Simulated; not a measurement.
BaCu2Se2 (started from an entry of an open crystallographic database), relaxed with r2SCAN. Space group I4/mmm (No. 139), tetragonal; conventional cell a = 4.037 Å, c = 13.191 Å, 21.50 Å³ an atom. Ba is surrounded by 8 Se at 3.39 Å; Cu is surrounded by 4 Se at 2.50 Å; Se is surrounded by 4 Cu at 2.50 Å and 4 Ba at 3.39 Å.

```
CELL_PARAMETERS angstrom
-2.01868 2.01868 6.59568
2.01868 -2.01868 6.59568
2.01868 2.01868 -6.59568
ATOMIC_POSITIONS crystal
Ba 0.00000 0.00000 0.00000
Cu 0.75000 0.25000 0.50000
Cu 0.25000 0.75000 0.50000
Se 0.36206 0.36206 0.00000
Se 0.63794 0.63794 0.00000
```

The questions ask for values computed with a PAW code on this geometry. (Simulation; no magnetic order is allowed.)

Given (10×10×10 mesh): PBE gives a direct gap of 0.45 eV at Γ.

(1) How does the gap change from PBE to PBE+SOC (10×10×10)?

(2) How does the gap change from PBE to PBE0 (6×6×6)?

(3) Order these levels by the gap that they give, smallest first.
A. HSE06
B. PBE0
C. PBE
D. r2SCAN
E. LDA

Answers

(1) The PBE+SOC gap is direct at Γ: 0.38 eV. The gap differs by -0.07 eV from PBE's.

(2) The PBE0 gap is direct at Γ: 1.87 eV. The gap differs by +1.42 eV from PBE's.

(3) E (0.38 eV), C (0.45 eV), D (0.70 eV), A (1.23 eV), B (1.87 eV).

Only the levels marked +SOC include spin-orbit coupling.

Run times: 8 timed runs behind this (inputs of 5 atoms) took 15 s to 3.2 min of wall time each (median 37 s), on 2 threads of AMD EPYC 7R13 (Zen 3), plus one NVIDIA H100 GPU for 3 of the runs. The hosts were shared with other jobs. The program was a development build.
